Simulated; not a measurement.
A run of the program is set up as follows.

The input input.yaml:

```yaml
crystal:
  lattice:
    - [2.988, 0.0, 0.0]
    - [0.0, 2.988, 0.0]
    - [0.0, 0.0, 3.35]
  atoms:
    - { symbol: Rh, position: [0.0, 0.0, 0.0] }
    - { symbol: Ti, position: [0.5, 0.5, 0.5] }
hamiltonian:
  xc: blyp
  pseudopotentials: { kind: paw }
kpoints:
  mp_grid: { grid: [9, 9, 8] }
  band_path:
    path:
      - [[0.0, 0.0, 0.0], [0.0, 0.5, 0.0], [0.5, 0.5, 0.0], [0.0, 0.0, 0.0], [0.0, 0.0, 0.5], [0.0, 0.5, 0.5], [0.5, 0.5, 0.5], [0.0, 0.0, 0.5]]
      - [[0.0, 0.5, 0.0], [0.0, 0.5, 0.5]]
      - [[0.5, 0.5, 0.0], [0.5, 0.5, 0.5]]
    npoints: 14
scf:
  occupations: { method: fermi_dirac, width: 0.05 }
  n_extra_bands: 6
output:
  forces: true
  stress: true
  eigenvalues: true
  fatbands: false
  write_density: true
  write_potential: true
  elf: true
  volumetric_format: npy
```

Potentials or basis: built-in PAW.

The run is started by

```console
$ dft run input.yaml --threads 2 --pin off --max-ram 5632MiB --backend cpu --events-out ev --progress --plain --runs-dir out
```

Question: Predict the band gap on the k mesh.

Answer: None (metal or under the smearing width).

Question: Estimate the pressure.

Answer: 7.8 GPa.

Levels at the corners of the path, in eV from the Fermi level:
```csv
point,band 13,band 14,band 15,band 16,band 17,band 18
Γ,-2.45,-1.79,0.30,1.20,2.42,2.53
X,-2.42,-1.69,-0.88,-0.23,0.55,1.22
M,-0.42,0.63,1.63,1.63,1.92,2.67
Γ,-2.45,-1.79,0.30,1.20,2.42,2.53
Z,-2.25,-1.37,-1.23,-0.42,0.71,0.71
R,-1.32,0.09,0.73,0.81,0.84,2.37
A,-1.52,-1.52,-1.00,-0.39,2.16,2.70
Z,-2.25,-1.37,-1.23,-0.42,0.71,0.71
X,-2.42,-1.69,-0.88,-0.23,0.55,1.22
R,-1.32,0.09,0.73,0.81,0.84,2.37
M,-0.42,0.63,1.63,1.63,1.92,2.67
A,-1.52,-1.52,-1.00,-0.39,2.16,2.70
```

Caveat: the PAW data sets come from PBE, with cores solved anew for the run's functional, which leaves a small shift of forces and pressure.

Run time: the BLYP band structure behind this (2 atoms in its input) needed 5.4 s of wall time on 2 threads of AMD EPYC (Zen 3), with a peak memory of 0.4 GiB. The host was shared with other jobs. The program was a development build.
